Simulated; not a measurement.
**PbO: field gradients at two levels of theory**

Cell: a COD entry, ions relaxed with PBE at fixed cell.

Space group Pbcm (No. 57); a = 5.8931, b = 5.4904, c = 4.7528 Å.

| site | Wyckoff | site symmetry | x | y | z |
| --- | --- | --- | --- | --- | --- |
| Pb | 4d | ..m | 0.2330 | 0.9919 | 0.2500 |
| O | 4d | ..m | 0.8601 | 0.0882 | 0.2500 |

One atom of each set is listed.

First run. All values are calculated (DFT, PBE, plane waves and PAW, scalar-relativistic, 420 eV cutoff, Γ-centred 6×6×7 k-points, Fermi–Dirac smearing 0.01 eV), not measured.

| site | V_zz (10²¹ V/m²) | η |
| --- | --- | --- |
| Pb | -34.9 | 0.19 |
| O | 3.14 | 0.30 |

Second run. The same atoms and settings, except that the functional is r2SCAN and the cutoff is 500 eV.

Q: What does the second run give?

A: 

```tsv
site	V_zz	η	change of V_zz
Pb	-37.9	0.21	-3.01
O	3.30	0.24	+0.16
```

The largest change of V_zz is on Pb, from -34.9 to -37.9. In per cent, |V_zz| changes by +9 on Pb, +5 on O (all sites that start above 0.5).

Spin–orbit coupling is left out, which by the program's warning shifts gradients at and beside heavy atoms such as Pb by some per cent, and by up to a factor of two.
For the second run: The largest force is 0.4 eV/Å, so the atoms aren't at the calculated equilibrium and relaxing them would move these values.

Timing: of two timed runs behind this (inputs of 8 atoms), the shorter took 2.7 min of wall time and the longer 3.9 min, on one thread of Arm Neoverse N1. Launch command: `dft run input.yaml --threads 1 --pin off --max-ram 3072MiB --backend cpu --events-out ev --progress --plain --runs-dir out`. The hosts were shared with other jobs. The program was a development build.
